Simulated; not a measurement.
PtRh: equation of state with LDA

The system is PtRh.

```
Pt Rh
1.0
     1.37026    0.79112    4.47624
    -1.37026    0.79112    4.47624
     0.00000   -1.58224    4.47624
Pt Rh
1 1
Cartesian
  0.0000 0.0000 0.0000
  0.0000 0.0000 6.7144
```

The cell comes from a database or a generator and needn't be the stable form of this composition.

```yaml
Program: an electronic-structure code
Task: equation of state
Functional: LDA
Potentials_or_basis: all-electron LAPW, scalar-relativistic
Basis_error_allowed: 0.001 eV/atom
k_mesh: 11 × 11 × 11
Occupations: fermi-dirac, width 0.05 eV
Spin: no spin polarisation
```

The equilibrium volume is 14.00 Å³/atom. The bulk modulus at fixed shape and positions is 312 GPa and the pressure derivative of the bulk modulus is 5.3.

Energy against volume, from the lowest point:
```
volume (Å³/atom)  energy (meV/atom)
          13.684               7.18
          13.975               0.00
          14.266               4.74
          14.557              19.95
          14.848              44.35
          15.140              76.79
          15.431             116.28
```

All runs of the series together: 6.9 min on 1 thread of AMD EPYC 7R43 64-Core Processor (Zen 3), with other jobs on the host.

Caveat: the cell was scaled at fixed shape and fractional positions, which overstates the stiffness of a crystal with free parameters, most of all of layers and chains. The run has no spin-orbit coupling, so splittings on Pt are missing.
